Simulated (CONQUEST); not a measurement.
Crystal: CoBiO3.

```
CELL_PARAMETERS angstrom
3.72444 0.00000 0.00000
0.00000 3.72444 0.00000
0.00000 0.00000 4.02083
ATOMIC_POSITIONS crystal
Bi 0.00000 0.00000 0.94904
Co 0.50000 0.50000 0.37719
O 0.50000 0.00000 0.30392
O 0.50000 0.50000 0.83743
O 0.00000 0.50000 0.30392
```

The cell is a database's computed one.

```yaml
Program: CONQUEST 1.3
Task: single point
Functional: PBE
Potentials_or_basis: PseudoDojo NC PBE, DZP, grid cutoff 150 Ha
k_mesh: 7 × 7 × 7
Occupations: fermi-dirac, width 0.05 eV
Spin: collinear spin, ferromagnetic start
Starting_moments: "[0.0, 2.0, 0.0, 0.0, 0.0] μB"
```

On this cell: pressure 11.1 GPa; largest force 0.949 eV/Å; net moment 0.35 μB per cell; site moments Bi -0.00; Co +0.32; O +0.00, +0.03 μB; band gap on the k mesh none (metal or under the smearing width).

The same run follows on a disturbed copy (atoms moved at random, drawn with an rms of 0.05 Å):

```
CELL_PARAMETERS angstrom
3.72444 0.00000 0.00000
0.00000 3.72444 0.00000
0.00000 0.00000 4.02083
ATOMIC_POSITIONS crystal
Bi 0.99579 0.99904 0.95646
Co 0.50186 0.50315 0.37003
O 0.49914 0.00124 0.30405
O 0.50000 0.49672 0.83248
O 0.00282 0.49047 0.30226
```

Question: What does the disturbed cell give?

Answer: The energy (extrapolated to zero smearing) moves by +13.1 meV/atom; pressure 12.8 GPa; largest force 1.489 eV/Å; net moment 0.48 μB per cell; site moments Bi -0.00; Co +0.43; O +0.01, +0.04 μB; band gap on the k mesh none (metal or under the smearing width).

Forces in eV/Å, atoms in the order of the input:
```
Bi   0.105 -0.006 -1.485
Co  -0.041 -0.257  0.721
O    0.016 -0.005  0.172
O    0.038 -0.060  0.255
O   -0.106  0.267  0.275
```

Stress tensor (GPa, compression positive):
```
12.88  0.07 -0.44
 0.07 13.39  0.16
-0.44  0.16 12.15
```

Caveats: spin-orbit coupling is left out, which moves the levels of the heavy elements; the basis of atomic orbitals isn't converged, which shifts pressures, moduli and gaps; semilocal functionals often make such compounds metallic where correlation or magnetic order opens a gap, which also shifts bond lengths; a cell with one magnetic atom can't hold antiferromagnetic order, which such compounds often take (some runs).

Run times: of two timed runs behind this (PBE single point), the shorter took 8.2 min of wall time and the longer 30 min, on one thread of AMD EPYC 9R14 (Zen 4). Launch command: `OMP_NUM_THREADS=1 Conquest`. The hosts were shared, so the times are rough.
